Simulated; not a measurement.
CuF2:

```
CELL_PARAMETERS angstrom
3.32000 0.00000 0.00000
0.00000 4.54000 0.00000
-2.78687 0.00000 4.55893
ATOMIC_POSITIONS crystal
Cu 0.00000 0.50000 0.50000
Cu 0.00000 0.00000 0.00000
F 0.25600 0.20000 0.80000
F 0.74400 0.70000 0.70000
F 0.74400 0.80000 0.20000
F 0.25600 0.30000 0.30000
```

- Program: an electronic-structure code
- Task: relaxation of cell and atoms
- Functional: PBEsol
- Potentials or basis: built-in PAW
- Cutoff: 420 eV (not typed: the program's choice for these potentials)
- k mesh: 9 × 6 × 6
- Occupations: fermi-dirac, width 0.05 eV
- Spin: no spin polarisation

At the start: volume 11.45 Å³/atom.

Where does the relaxation end?

It ends after 11 steps and the volume is 11.37 Å³/atom (-0.7 %); space group P2_1/c (No. 14, to 0.05 Å).

The path:
```
step  energy change (eV)  largest force (eV/Å)  volume (Å³)
   1              0.0000                0.2253        68.72
   2             -0.0132                0.1632        68.65
   3             -0.0255                0.0333        68.25
   4             -0.0243                0.0086        68.53
   5             -0.0253                0.0030        68.35
   6             -0.0253                0.0037        68.35
   7             -0.0256                0.0035        68.35
   8             -0.0261                0.0036        68.25
   9             -0.0258                0.0037        68.25
  10             -0.0259                0.0006        68.24
  11             -0.0258                0.0006        68.24
```

Final structure:
```yaml
crystal:
  lattice:
    - [3.22000, 0.00000, -0.01429]
    - [0.00000, 4.61546, 0.00000]
    - [-2.72255, 0.00000, 4.60385]
  atoms:
    - { symbol: Cu, position: [0.00000, 0.50000, 0.50000] }
    - { symbol: Cu, position: [0.00000, 0.00000, 0.00000] }
    - { symbol: F, position: [0.24763, 0.20732, 0.79310] }
    - { symbol: F, position: [0.75237, 0.70732, 0.70690] }
    - { symbol: F, position: [0.75237, 0.79268, 0.20690] }
    - { symbol: F, position: [0.24763, 0.29268, 0.29310] }
```

Caveat: the plane-wave basis is chosen anew once the cell has moved, so the energies of steps on either side of that aren't comparable; the pressure holds a Pulay correction of +0.8 GPa for the finite cutoff; the run has no spin polarisation; the PAW data sets come from PBE, with cores solved anew for the run's functional, which leaves a small shift of forces and pressure.

Time and hardware: the PBEsol cell relaxation behind this (6 atoms in its input) needed 68 s of wall time on 2 threads of AMD EPYC 7R43 (Zen 3), with a peak memory of 0.56 GiB. The command was `dft run input.yaml --threads 2 --pin off --max-ram 5632MiB --backend cpu --events-out ev --progress --plain --runs-dir out`. The host was shared, so the time is rough. The program was a development build.
